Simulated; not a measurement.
**Two states of Ba₂MnMoO₆**

```
CELL_PARAMETERS angstrom
0.00000 4.14386 4.14386
4.14386 0.00000 4.14386
8.28773 8.28773 0.00000
ATOMIC_POSITIONS crystal
Mn 0.00000 0.00000 0.00000
Mn 0.00000 0.00000 0.50000
O 0.73570 0.26430 0.13215
O 0.73570 0.26430 0.63215
O 0.26430 0.73570 0.13215
O 0.26430 0.73570 0.63215
O 0.26430 0.73570 0.36785
O 0.26430 0.73570 0.86785
O 0.73570 0.26430 0.36785
O 0.73570 0.26430 0.86785
O 0.26430 0.26430 0.36785
O 0.26430 0.26430 0.86785
O 0.73570 0.73570 0.13215
O 0.73570 0.73570 0.63215
Mo 0.50000 0.50000 0.25000
Mo 0.50000 0.50000 0.75000
Ba 0.25000 0.25000 0.12500
Ba 0.25000 0.25000 0.62500
Ba 0.75000 0.75000 0.37500
Ba 0.75000 0.75000 0.87500
```

The numbers come from plane-wave PAW DFT: PBE, with U_eff = 5.66 eV on Mn d, U_eff = 1.24 eV on Mo d (atomic projectors), 420 eV, 4×4×2 Γ-centred k points, fermi-dirac occupations (width 0.0455 eV). Nothing was relaxed.

State A: Mn1 up, Mn2 down (collinear spin). State B: Mn1 up, Mn2 up (collinear spin).

Q: Which state is lower, and how do they differ?

A: They are level within 1 meV an atom.

```csv
state,free energy (meV/atom),largest moment in a small sphere (μB),net moment (μB/cell),gap on mesh (eV),pressure (GPa),largest force (eV/Å)
A,0.0,4.26,0.00,1.81,-0.9,0.71
B,0.8,4.27,10.00,1.23,-0.9,0.73
```

Origin: a database entry at a rescaled volume.

Timing: of two timed runs behind this (inputs of 20 atoms), the shorter took 36 s of wall time and the longer 43 s, on 4 threads (processor not recorded). The program was a development build.
